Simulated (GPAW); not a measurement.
# SiO2 (R32) in GPAW: a series of runs

One crystal, SiO2, is run at these levels: GLLB-SC, TB-mBJ; tasks: dielectric tensor, single point.

Everything below comes from runs of GPAW 26.7.0. Logs are shortened: lines on timing, memory, paths and dates and some standing lists are left out, and cuts for length are marked. The log counts tension as positive stress, the text compression.

**1. The crystal as given**

Symmetry: R32, No. 155, trigonal system. The conventional cell has a = 7.951 Å, b = 7.951 Å, c = 7.850 Å, α = 90.00°, β = 90.00°, γ = 120.00°. Si (site symmetry 2) is surrounded by 4 O at 1.61 to 1.62 Å. O (site symmetry 2) is surrounded by 2 Si at 1.61 Å. O (site symmetry 2) has 2 Si at 1.62 Å as nearest neighbours.

The cell comes from a database or a generator and needn't be the stable form of this composition.

**2. Dielectric tensor, GLLB-SC**

The input, run.py:

```python
import numpy as np
from ase import Atoms
from ase.dft.bandgap import bandgap
from ase.io import write
from gpaw import GPAW, PW
from gpaw.response.df import DielectricFunction

atoms = Atoms(['Si', 'Si', 'Si', 'O', 'O', 'O', 'O', 'O', 'O'],
              cell=[[3.9755720963, 2.29529762, 2.6165425814],
                    [-3.9755720963, 2.29529762, 2.6165425814],
                    [0.0, -4.59059524, 2.6165425814]],
              scaled_positions=[[0.28432908, 0.5, 0.71567092],
                                [0.5, 0.71567092, 0.28432908],
                                [0.71567092, 0.28432908, 0.5],
                                [0.333518335, 0.666481665, 0.0],
                                [0.666481665, 0.0, 0.333518335],
                                [0.0, 0.333518335, 0.666481665],
                                [0.69051177, 0.5, 0.30948823],
                                [0.5, 0.30948823, 0.69051177],
                                [0.30948823, 0.69051177, 0.5]],
              pbc=True)

calc = GPAW(mode=PW(600),
            xc='GLLBSC',
            kpts={'size': (4, 4, 4), 'gamma': True},
            occupations={'name': 'fermi-dirac', 'width': 0.001},
            nbands=43,
            convergence={'density': 1e-06},
            maxiter=150,
            txt='gpaw.txt')
atoms.calc = calc
energy = atoms.get_potential_energy()
calc.write('gs.gpw')
write('result.traj', atoms)
print('Fermi level:', round(calc.get_fermi_level(), 4), 'eV')
print(f'Gap: {bandgap(calc)[0]:.4f} eV, direct: {bandgap(calc, direct=True)[0]:.4f} eV')

for size in [(4, 4, 4)]:
    name = 'x'.join(str(n) for n in size)
    dense = calc.fixed_density(kpts={'size': size, 'gamma': True},
                               nbands=102, convergence={'bands': 96, 'eigenstates': 1e-7},
                               update_fermi_level=True, txt=f'dense-{name}.txt')
    dense.write(f'{name}.gpw', mode='all')
    df = DielectricFunction(f'{name}.gpw', frequencies=np.array([0.0]), hilbert=False, eta=0.001,
                            ecut=80, nbands=96, intraband=False, txt=f'df-{name}.txt')
    for xc in ['RPA']:
        for direction in ['x', 'y', 'z', [0, 1, 1], [1, 0, 1], [1, 1, 0]]:
            e0, e = df.get_macroscopic_dielectric_constant(xc=xc, direction=direction)
            print(f'{name} {xc} {direction}: {e0:.4f} without, {e:.4f} with local fields')
```

Potentials or basis: the program's PAW data sets (release 1.2.1) made for this functional, pw.

Launch:

```sh
> OMP_NUM_THREADS=1 python run.py
```

gpaw.txt:

```text
___ ___ ___ _ _ _
 |   |   |_  | | | |
 | | | | | . | | | |
 |__ |  _|___|_____|  26.7.0
 |___|_|

Input parameters:
  convergence: {density: 1e-06}
  kpts: {gamma: True,
         size: (4, 4, 4)}
  maxiter: 150
  mode: {ecut: 600.0,
         name: pw}
  nbands: 43
  occupations: {name: fermi-dirac,
                width: 0.001}
  xc: GLLBSC

System changes: positions, numbers, cell, pbc, initial_charges, initial_magmoms

Initialize ...

species:
  Si:
    name:    Silicon
    Z:       14.0
    valence: 4
    core:    10
    charge:  0.0  # [|e|]
    compensation charges:
      type: gauss
      rc: 0.33  # [Å]
      lmax: 2
    cutoffs:
      filter: 1.86  # [Å]
      core: 2.06  # [Å]
    projectors
    | kind |    occ | energy [eV] | rcut [Å] |
    |------|--------|-------------|----------|
    |   3s |  2.000 |     -12.033 |    1.058 |
    |   3p |  2.000 |      -5.571 |    1.058 |
    |    s |        |      15.179 |    1.058 |
    |    p |        |      21.640 |    1.058 |
    |    d |        |       0.000 |    1.058 |

    Using partial waves for Si as LCAO basis

  O:
    name:    Oxygen
    Z:       8.0
    valence: 6
    core:    2
    charge:  0.0  # [|e|]
    compensation charges:
      type: gauss
      rc: 0.21  # [Å]
      lmax: 2
    cutoffs:
      filter: 1.17  # [Å]
      core: 0.83  # [Å]
    projectors
    | kind |    occ | energy [eV] | rcut [Å] |
    |------|--------|-------------|----------|
    |   2s |  2.000 |     -28.986 |    0.688 |
    |   2p |  4.000 |     -13.358 |    0.598 |
    |    s |        |      -1.774 |    0.688 |
    |    p |        |      13.853 |    0.598 |
    |    d |        |       0.000 |    0.619 |

    Using partial waves for O as LCAO basis

Reference energy: -35815.560225  # eV

Spin-paired calculation

Convergence criteria:
 Maximum [total energy] change in last 3 cyles: 0.0005 eV / valence electron
 Maximum integral of absolute [dens]ity change: 1e-06 electrons / valence electron
 Maximum integral of absolute [eigenst]ate change: 4e-08 eV^2 / valence electron
 Maximum number of scf [iter]ations: 150
 (Square brackets indicate name in SCF output, whereas a 'c' in
 the SCF output indicates the quantity has converged.)

Symmetries present (total): 6

  ( 1  0  0)  ( 0  1  0)  ( 0  0  1)  ( 0  0 -1)  ( 0 -1  0)  (-1  0  0)
  ( 0  1  0)  ( 0  0  1)  ( 1  0  0)  ( 0 -1  0)  (-1  0  0)  ( 0  0 -1)
  ( 0  0  1)  ( 1  0  0)  ( 0  1  0)  (-1  0  0)  ( 0  0 -1)  ( 0 -1  0)

64 k-points: 4 x 4 x 4 Monkhorst-Pack grid + [1/8,1/8,1/8]
13 k-points in the irreducible part of the Brillouin zone
       k-points in crystal coordinates                weights
   0:     0.00000000    0.00000000    0.00000000          1/64
   1:     0.25000000    0.00000000   -0.25000000          6/64
   2:     0.25000000    0.00000000    0.00000000          6/64
   3:     0.25000000    0.25000000   -0.25000000          6/64
   4:     0.25000000    0.25000000    0.00000000          6/64
   5:     0.25000000    0.25000000    0.25000000          2/64
   6:     0.50000000    0.00000000    0.00000000          3/64
   7:     0.50000000    0.25000000   -0.25000000          6/64
   8:     0.50000000    0.25000000    0.00000000         12/64
   9:     0.50000000    0.25000000    0.25000000          6/64
          ...
  12:     0.50000000    0.50000000    0.50000000          1/64

Wave functions: Plane wave expansion
  Cutoff energy: 600.000 eV
  Number of coefficients (min, max): 4738, 4802
  Pulay-stress correction: 0.000000 eV/Ang^3 (de/decut=0.000000)
  Using FFTW library
  ScaLapack parameters: grid=1x1, blocksize=None
  Wavefunction extrapolation:
    Improved wavefunction reuse through dual PAW basis

Occupation numbers: Fermi-Dirac:
  width: 0.0010  # eV

Eigensolver
   Davidson(niter=2)

Densities:
  Coarse grid: 30*30*30 grid
  Fine grid: 60*60*60 grid
  Total Charge: 0.000000

Density mixing:
  Method: separate
  Backend: msr1
  Linear mixing parameter: 0.05
  old densities: 10
  Width of damping distribution: 1.1
  Damping of long wavelength oscillations: 20

Hamiltonian:
  XC and Coulomb potentials evaluated on a 60*60*60 grid
  Using the GLLBSC Exchange-Correlation functional
  External potential:
    NoExternalPotential

XC parameters: GLLBSC functional being used consists of
  -----------------------------------------------------------------------
  | Weight | Module     | Description                                   |
  -----------------------------------------------------------------------
  |  1.000 | SCREENING  | GGA_X_PBE_SOL with 2 nearest neighbor stencil |
  |  1.000 | RESPONSE   | eps=0.0500 eV                                 |
  |  1.000 | XC         | GGA_C_PBE_SOL with 2 nearest neighbor stencil |
  -----------------------------------------------------------------------

Number of atoms: 9
Number of atomic orbitals: 36
Number of bands in calculation: 43
Number of valence electrons: 48
Bands to converge: occupied

... initialized

Initializing position-dependent things.

Density initialized from atomic densities
Creating initial wave functions:
  36 bands from LCAO basis set
  7 bands from random numbers

           Si  O
        O       Si
         Si  O
                   O
        O

Atomic positions and initial magnetic moments

Positions:
   0 Si    -0.857415   -1.485087    3.924814    ( 0.0000,  0.0000,  0.0000)
   1 Si    -0.857415    1.485087    3.924814    ( 0.0000,  0.0000,  0.0000)
   2 Si     1.714831    0.000000    3.924814    ( 0.0000,  0.0000,  0.0000)
   3 O     -1.323720    2.295298    2.616543    ( 0.0000,  0.0000,  0.0000)
   4 O      2.649646   -0.001274    2.616543    ( 0.0000,  0.0000,  0.0000)
   5 O     -1.325926   -2.294024    2.616543    ( 0.0000,  0.0000,  0.0000)
   6 O      0.757393    1.311844    3.924814    ( 0.0000,  0.0000,  0.0000)
   7 O      0.757393   -1.311844    3.924814    ( 0.0000,  0.0000,  0.0000)
   8 O     -1.514787    0.000000    3.924814    ( 0.0000,  0.0000,  0.0000)

Unit cell:
           periodic     x           y           z      points  spacing
  1. axis:    yes    3.975572    2.295298    2.616543    30     0.1725
  2. axis:    yes   -3.975572    2.295298    2.616543    30     0.1725
  3. axis:    yes    0.000000   -4.590595    2.616543    30     0.1725

  Lengths:   5.283925   5.283925   5.283925
  Angles:   97.595668  97.595668  97.595668

Effective grid spacing dv^(1/3) = 0.1744

iter:   1   -92.341992
iter:   2   -92.884101   -1.87  -0.68
iter:   3   -80.270833   +0.20  -0.70
iter:   4   -74.557605   -0.56  -0.70
iter:   5   -75.678350   -0.96  -1.24
iter:   6   -73.444617   -2.06  -1.36
iter:   7   -72.889907   -2.41  -1.98
iter:   8   -73.059428   -4.12  -2.34
iter:   9   -73.092690   -4.72  -2.63
iter:  10   -73.112823   -4.97  -2.93
iter:  11   -73.124591   -5.50  -3.39
iter:  12   -73.123920c  -6.65  -4.15
iter:  13   -73.124412c  -7.34  -4.66
iter:  14   -73.123758c  -7.75c -4.79
iter:  15   -73.123708c  -8.20c -5.37
iter:  16   -73.123774c  -8.63c -5.23
iter:  17   -73.123819c  -9.05c -5.93
iter:  18   -73.123821c  -9.44c -5.85
iter:  19   -73.123823c  -9.93c -6.75c

Converged after 19 iterations.

Dipole moment: (0.000000, 0.000000, -0.000000) |e|*Ang

Energy contributions relative to reference atoms: (reference = -35815.560225)

Kinetic:       +114.678930
Potential:     -101.651350
External:        +0.000000
XC:             -87.017078
Entropy (-ST):   -0.000000
Local:           +0.865676
SIC:             +0.000000
--------------------------
Free energy:    -73.123823
Extrapolated:   -73.123823

GLLBSC response reference energy: -3.57496 eV (from HOMO)

Showing only first 2 kpts
 Kpt  Band  Eigenvalues  Occupancy
  0    22     -3.88760    2.00000
  0    23     -3.57494    2.00000
  0    24      3.79746    0.00000
  0    25      7.42827    0.00000

  1    22     -3.94762    2.00000
  1    23     -3.67720    2.00000
  1    24      4.64279    0.00000
  1    25      7.01495    0.00000

Fermi level: -0.15263

Gap: 7.372 eV
Transition (v -> c):
  (s=0, k=0, n=23, [0.00, 0.00, 0.00]) -> (s=0, k=0, n=24, [0.00, 0.00, 0.00])
No difference between direct/indirect transitions
Writing to gs.gpw (mode='')
```

It took 7.2 min on 1 thread of Intel Xeon Platinum 8259CL at 2.50GHz (Skylake/Cascade Lake), shared host; peak memory 0.59 GiB.

What came out:

```yaml
Band_gap_on_the_k_mesh_Kohn-Sham_part_alone: 7.37 eV, direct
Electronic_dielectric_tensor_diagonal: 1.80, 1.80, 1.84
```

Electronic dielectric tensor:
```
1.80 0.00 0.00
0.00 1.80 0.00
0.00 0.00 1.84
```

Caveat: a model potential gives levels but no total energy; the long-wavelength limit can be off by a per cent or two; response on these states lacks terms of the Hamiltonian. A k mesh can miss the band edges.

**3. Single point, TB-mBJ**

The input, run.py:

```python
from ase.dft.bandgap import bandgap
from ase.io import read, write
from gpaw import GPAW, PW

atoms = read('POSCAR')

calc = GPAW(mode=PW(800),
            xc='TB09',
            kpts={'size': (4, 4, 4), 'gamma': True},
            occupations={'name': 'fermi-dirac', 'width': 0.05},
            nbands=43,
            convergence={'density': 1e-05, 'energy': 1e-05},
            eigensolver='cg',
            maxiter=150,
            txt='gpaw.txt')
atoms.calc = calc
energy = atoms.get_potential_energy()
calc.write('gs.gpw')
write('result.traj', atoms)
print('Fermi level:', round(calc.get_fermi_level(), 4), 'eV')
print(f'Gap: {bandgap(calc)[0]:.4f} eV, direct: {bandgap(calc, direct=True)[0]:.4f} eV')
```

The input, POSCAR:

```
SiO2
1.0
    3.9755720963      2.2952976200      2.6165425814
   -3.9755720963      2.2952976200      2.6165425814
    0.0000000000     -4.5905952400      2.6165425814
Si O
3 6
Direct
    0.2843290800      0.5000000000      0.7156709200
    0.5000000000      0.7156709200      0.2843290800
    0.7156709200      0.2843290800      0.5000000000
    0.3335183350      0.6664816650      0.0000000000
    0.6664816650      0.0000000000      0.3335183350
    0.0000000000      0.3335183350      0.6664816650
    0.6905117700      0.5000000000      0.3094882300
    0.5000000000      0.3094882300      0.6905117700
    0.3094882300      0.6905117700      0.5000000000
```

Potentials or basis: GPAW PAW data sets for LDA (gpaw-data 1.2.1), pw.

Launch:

```sh
> OMP_NUM_THREADS=1 python run.py
```

gpaw.txt:

```text
___ ___ ___ _ _ _
 |   |   |_  | | | |
 | | | | | . | | | |
 |__ |  _|___|_____|  26.7.0
 |___|_|

Input parameters:
  convergence: {density: 1e-05,
                energy: 1e-05}
  eigensolver: cg
  kpts: {gamma: True,
         size: (4, 4, 4)}
  maxiter: 150
  mode: {ecut: 800.0,
         name: pw}
  nbands: 43
  occupations: {name: fermi-dirac,
                width: 0.05}
  xc: TB09

System changes: positions, numbers, cell, pbc, initial_charges, initial_magmoms

Initialize ...

species:
  Si:
    name:    Silicon
    Z:       14.0
    valence: 4
    core:    10
    charge:  0.0  # [|e|]
    compensation charges:
      type: gauss
      rc: 0.33  # [Å]
      lmax: 2
    cutoffs:
      filter: 1.86  # [Å]
      core: 2.06  # [Å]
    projectors
    | kind |    occ | energy [eV] | rcut [Å] |
    |------|--------|-------------|----------|
    |   3s |  2.000 |     -10.878 |    1.058 |
    |   3p |  2.000 |      -4.162 |    1.058 |
    |    s |        |      16.334 |    1.058 |
    |    p |        |      23.049 |    1.058 |
    |    d |        |       0.000 |    1.058 |

    Using partial waves for Si as LCAO basis

  O:
    name:    Oxygen
    Z:       8.0
    valence: 6
    core:    2
    charge:  0.0  # [|e|]
    compensation charges:
      type: gauss
      rc: 0.21  # [Å]
      lmax: 2
    cutoffs:
      filter: 1.17  # [Å]
      core: 0.83  # [Å]
    projectors
    | kind |    occ | energy [eV] | rcut [Å] |
    |------|--------|-------------|----------|
    |   2s |  2.000 |     -23.752 |    0.688 |
    |   2p |  4.000 |      -9.195 |    0.598 |
    |    s |        |       3.459 |    0.688 |
    |    p |        |      18.016 |    0.598 |
    |    d |        |       0.000 |    0.619 |

    Using partial waves for O as LCAO basis

Reference energy: -35743.587959  # eV

Spin-paired calculation

Convergence criteria:
 Maximum [total energy] change in last 3 cyles: 1e-05 eV / valence electron
 Maximum integral of absolute [dens]ity change: 1e-05 electrons / valence electron
 Maximum integral of absolute [eigenst]ate change: 4e-08 eV^2 / valence electron
 Maximum number of scf [iter]ations: 150
 (Square brackets indicate name in SCF output, whereas a 'c' in
 the SCF output indicates the quantity has converged.)

Symmetries present (total): 6

  ( 1  0  0)  ( 0  1  0)  ( 0  0  1)  ( 0  0 -1)  ( 0 -1  0)  (-1  0  0)
[... 17 lines left out ...]
  12:     0.50000000    0.50000000    0.50000000          1/64

Wave functions: Plane wave expansion
  Cutoff energy: 800.000 eV
  Number of coefficients (min, max): 7341, 7378
  Pulay-stress correction: 0.000000 eV/Ang^3 (de/decut=0.000000)
  Using FFTW library
  ScaLapack parameters: grid=1x1, blocksize=None
  Wavefunction extrapolation:
    Improved wavefunction reuse through dual PAW basis

Occupation numbers: Fermi-Dirac:
  width: 0.0500  # eV

Eigensolver
   CG(niter=4, rtol=3.0e-01)

Densities:
  Coarse grid: 35*35*35 grid
  Fine grid: 70*70*70 grid
  Total Charge: 0.000000

Density mixing:
  Method: separate
  Backend: msr1
  Linear mixing parameter: 0.05
  old densities: 10
  Width of damping distribution: 1.1
  Damping of long wavelength oscillations: 20

Hamiltonian:
  XC and Coulomb potentials evaluated on a 70*70*70 grid
  Using the TB09 Exchange-Correlation functional
  External potential:
    NoExternalPotential

XC parameters: TB09 with 2 nearest neighbor stencil

Number of atoms: 9
Number of atomic orbitals: 36
Number of bands in calculation: 43
Number of valence electrons: 48
Bands to converge: occupied

... initialized

Initializing position-dependent things.

Density initialized from atomic densities
Creating initial wave functions:
  36 bands from LCAO basis set
  7 bands from random numbers

           Si  O
        O       Si
         Si  O
                   O
        O

Atomic positions and initial magnetic moments

Positions:
   0 Si    -0.857415   -1.485087    3.924814    ( 0.0000,  0.0000,  0.0000)
   1 Si    -0.857415    1.485087    3.924814    ( 0.0000,  0.0000,  0.0000)
   2 Si     1.714831    0.000000    3.924814    ( 0.0000,  0.0000,  0.0000)
   3 O     -1.323720    2.295298    2.616543    ( 0.0000,  0.0000,  0.0000)
   4 O      2.649646   -0.001274    2.616543    ( 0.0000,  0.0000,  0.0000)
   5 O     -1.325926   -2.294024    2.616543    ( 0.0000,  0.0000,  0.0000)
   6 O      0.757393    1.311844    3.924814    ( 0.0000,  0.0000,  0.0000)
   7 O      0.757393   -1.311844    3.924814    ( 0.0000,  0.0000,  0.0000)
   8 O     -1.514787    0.000000    3.924814    ( 0.0000,  0.0000,  0.0000)

Unit cell:
           periodic     x           y           z      points  spacing
  1. axis:    yes    3.975572    2.295298    2.616543    35     0.1479
  2. axis:    yes   -3.975572    2.295298    2.616543    35     0.1479
  3. axis:    yes    0.000000   -4.590595    2.616543    35     0.1479

  Lengths:   5.283925   5.283925   5.283925
  Angles:   97.595668  97.595668  97.595668

Effective grid spacing dv^(1/3) = 0.1495

iter:   1  2816.235383
iter:   2  2851.911625   +1.28  -0.59
iter:   3  2845.280012   +0.57  -0.88
iter:   4  2860.557911   -0.15  -0.81
iter:   5  2874.793121   -0.02  -1.02
iter:   6  2884.587073   -0.45  -1.24
iter:   7  2888.500253   -1.21  -1.47
iter:   8  2887.866221   -1.26  -1.74
iter:   9  2888.946848   -2.28  -1.71
iter:  10  2892.571336   -1.13  -1.82
[... 44 further cycles ...]
iter:  55  2895.920164   -7.11  -4.94
iter:  56  2895.926442   -6.87  -5.48c
iter:  57  2895.920023   -7.03  -5.40c
iter:  58  2895.922511   -6.85  -5.32c
iter:  59  2895.918468   -7.80c -5.27c
iter:  60  2895.920641   -7.56c -5.12c
iter:  61  2895.918977   -8.28c -5.78c
iter:  62  2895.919464   -7.96c -5.70c
iter:  63  2895.919296   -8.86c -6.09c
iter:  64  2895.919262c  -9.05c -6.01c

Converged after 64 iterations.

Dipole moment: (0.000000, 0.000000, -0.000000) |e|*Ang

Energy contributions relative to reference atoms: (reference = -35743.587959)

Kinetic:        +12.645670
Potential:      +17.091531
External:        +0.000000
XC:            +2868.625923
Entropy (-ST):   -0.000000
Local:           -2.443862
SIC:             +0.000000
--------------------------
Free energy:   +2895.919262
Extrapolated:  +2895.919262

Showing only first 2 kpts
 Kpt  Band  Eigenvalues  Occupancy
  0    22      0.47843    2.00000
  0    23      0.74109    2.00000
  0    24     10.00233    0.00000
  0    25     13.00807    0.00000

  1    22      0.41524    2.00000
  1    23      0.65141    2.00000
  1    24     10.76139    0.00000
  1    25     12.99351    0.00000

Fermi level: 2.18458

Gap: 9.252 eV
Transition (v -> c):
  (s=0, k=5, n=23, [0.25, 0.25, 0.25]) -> (s=0, k=0, n=24, [0.00, 0.00, 0.00])
Direct/indirect transitions are different
Direct gap: 9.261 eV
Transition at: (s=0, k=0, n=23, [0.00, 0.00, 0.00])
Writing to gs.gpw (mode='')
```

It took 8.8 min on 1 thread of Arm Neoverse V2, shared host; peak memory 0.38 GiB.

Results:

```yaml
Band_gap_on_the_k_mesh: 9.25 eV, indirect (least direct gap 9.26 eV)
```

Caveat: a model potential gives levels but no total energy.
